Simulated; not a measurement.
**What strain does to RbCl (Fm-3m)**

RbCl (started from an entry of an open crystallographic database), relaxed with r2SCAN. The symmetry is Fm-3m (No. 225, cubic); conventional cell a = 6.611 Å, 36.12 Å³ an atom. Rb has 6 Cl at 3.31 Å; Cl has 6 Rb at 3.31 Å.

The axes x, y and z are those of this cell:
```xyz
2
Lattice="0.0000 3.3057 3.3057 3.3057 0.0000 3.3057 3.3057 3.3057 0.0000" Properties=species:S:1:pos:R:3 pbc="T T T"
Rb    0.0000    0.0000    0.0000
Cl    3.3057    3.3057    3.3057
```

Unstrained: PBE gives a direct gap of 4.957 eV at Γ. The r2SCAN gap is direct at Γ: 5.556 eV. HSE06 gives a direct gap of 6.250 eV at Γ. Meshes: PBE 6×6×6, r2SCAN 6×6×6, HSE06 4×4×4. Strains are changes of length per length. After each strain the atoms were relaxed again with r2SCAN within the symmetry that the strain leaves, so tilts or polar shifts that break it weren't tested; points keep the names that they have in the unstrained zone. No spin polarisation and no zero-point or thermal motion.

Changes of the least gap in eV (an overlap counts as a negative gap):
```
                           strain  volume change (%)  space group     PBE  r2SCAN   HSE06  energy rise, r2SCAN (meV/atom)
         uniaxial -3.57 % along x               -3.6       I4/mmm  +0.072  +0.069  +0.081                             7.1
isotropic +5.01 % on every length              +15.8        Fm-3m  -0.433  -0.428  -0.464                            34.3
```

Uniaxial -3.57 % along x, other directions held. HSE06: the gap goes from 6.250 to 6.331 eV (+0.081 eV); with r2SCAN the top three valence levels at Γ, degenerate before, become 1+2 from the top over 61 meV. Stress change with r2SCAN, compression positive: xx +1.88, yy +0.19, zz +0.19 GPa.

Isotropic +5.01 % on every length. HSE06: the gap goes from 6.250 to 5.786 eV (-0.464 eV). Stress change with r2SCAN, compression positive: xx -1.70, yy -1.70, zz -1.70 GPa. For HSE06, dE_g/d ln V = -3.2 eV over this step.

The meshes of the hybrids are coarse, so their gaps aren't converged to the digits shown.

The splittings at Γ are without spin-orbit coupling, which regroups them where it is of like size or larger.

Wall-clock times with 2 atoms in the input: PBE single point (3 runs), 0.51 to 1.3 s each; r2SCAN single point (3 runs), 1.1 to 3.6 s each; HSE06 single point (3 runs), 9 to 23 s each. They ran on 4 threads of Arm Neoverse N1 or Intel Xeon 6975P-C (Granite Rapids). Launch command: `dft run input.yaml --threads 4 --pin off --max-ram 5529MiB --backend cpu --events-out ev --progress --plain --runs-dir out`. This isn't a like-for-like benchmark. The hosts were shared with other jobs. The program was a development build.
